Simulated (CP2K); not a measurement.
MnO under changes of volume

One of the cells (10.999 Å³/atom); the others are scaled copies at fixed shape and fractional positions:

```
CELL_PARAMETERS angstrom
3.14508 0.00000 0.00000
1.57254 2.72372 0.00000
1.57254 0.90791 2.56795
ATOMIC_POSITIONS crystal
Mn 0.00000 0.00000 0.00000
O 0.50000 0.50000 0.50000
```

The cell is a database's computed one.

```yaml
Program: CP2K 2026.2
Functional: LDA
Potentials_or_basis: GTH_POTENTIALS Mn GTH-PADE-q15, O GTH-PADE-q6; DZVP-MOLOPT-SR-GTH, DZVP-MOLOPT-PBE-GTH basis
Density_cutoff: 8163 eV
k_mesh: 10 × 10 × 10
Occupations: fermi-dirac, width 0.1 eV
Spin: collinear spin, ferromagnetic start
Starting_moments: "[4.0, 0.0] μB"
```

```tsv
volume (Å³/atom)	energy over the lowest point (meV/atom)	pressure (GPa)	moment (μB per cell)
10.339	0.00	-6.6	4.62
10.559	10.15	-8.7	4.68
10.779	22.64	-10.7	4.74
10.999	?	?	?
11.219	56.33	-14.6	4.82
11.439	77.17	-16.3	4.85
11.659	100.04	-17.8	4.89
```

Question: What does the run at 10.999 Å³/atom give?

Answer: Energy over the lowest point 38.02 meV/atom; pressure -12.7 GPa; moment 4.78 μB per cell.

Worked out: A Birch-Murnaghan fit of order 3 (a polynomial in V^(-2/3)) to the other rows has no minimum within the range. It gives 38.26 meV/atom at 10.999 Å³/atom, against the run's 38.02, and -dE/dV = -12.3 GPa, against -12.7. A parabola through the other rows of the moment, of slope 0.2 μB per Å³/atom there, gives 4.78 μB, against the run's 4.78.

Energies are extrapolated to zero smearing.

Caveats: the basis of atomic orbitals isn't converged, which shifts pressures, moduli and gaps; a cell with one magnetic atom can't hold antiferromagnetic order, which such compounds often take.

Run times: 7 timed runs behind this (LDA single point; inputs of 2 atoms) needed 38 to 63 s of wall time each (median 54 s), on 2 threads of Arm Neoverse V2. Launch command: `OMP_NUM_THREADS=2 cp2k.psmp -i mno_eos.inp -o mno_eos.out`. The hosts were shared with other jobs.
